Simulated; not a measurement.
Computed with an electronic-structure code, not measured. Plane-wave DFT: an element X is put into a periodic supercell of the crystal below and the atoms relax. X is one of the candidates, and is told by the neutral defect's formation energy over the elements (uncorrected), its moments where the run had spin, and its relaxed neighbours, eight at most.

```
cell
1.0
     4.1638    0.0000    0.0000
    -2.0819    3.6060    0.0000
     0.0000    0.0000    6.7351
Al Si Yb
2 2 1
Direct
  0.6667 0.3333 0.3614
  0.3333 0.6667 0.6386
  0.6667 0.3333 0.7451
  0.3333 0.6667 0.2549
  0.0000 0.0000 0.0000
```

host atoms in supercell: 20
functional: PBE
wave cutoff: 420 eV
k mesh: 3, 3, 3
k shift: 0, 0, 0 mesh steps
gaussian smearing: 0.05 eV
start displacement: 0.05 angstrom
electrons started on: no chosen atoms
candidate elements: O, S, Mn, Cu, Y, Hf
found formation energy: 2.484 eV
found moment change of cell: 3.48 muB
found absolute moment of cell: 4.33 muB
found largest move from host sites: 0.306 angstrom
found added atom moment: 2.98 muB

```tsv
supercell vector	supercell times a (host cell vectors)	supercell times b (host cell vectors)	supercell times c (host cell vectors)
A	-1	-1	-1
B	-1	-1	1
C	0	2	0
```

```tsv
change element	change kind	change place a (host cell vectors)	change place b (host cell vectors)	change place c (host cell vectors)
X	on Si	-1.3333	0.3333	-0.2549
```

| found neighbour element | found neighbour distance (angstrom) |
| --- | --- |
| Al | 2.514 |
| Al | 2.514 |
| Al | 2.516 |
| Al | 2.643 |
| Yb | 2.881 |
| Yb | 2.902 |
| Yb | 2.902 |

Problem. Which element is X?

Solution. Mn.

Caveats: 4f shell without a U, which puts 4f levels too near the Fermi level; one random start near the defect, so other minima are possible; the supercell is small.

Wall time of the runs: PBE single point (20 atoms), 3.8 s; PBE cell relaxation (5 atoms), 6 s; PBE relaxation (20 atoms), 2.7 min. They ran on 8 threads of Intel Xeon Platinum 8488C (Sapphire Rapids). Launch command: `dft run input.yaml --threads 8 --pin off --max-ram 14336MiB --backend cpu --events-out ev --progress --plain --runs-dir out`. This isn't a like-for-like benchmark. The machines were shared, so the times are rough. The program was a development build.
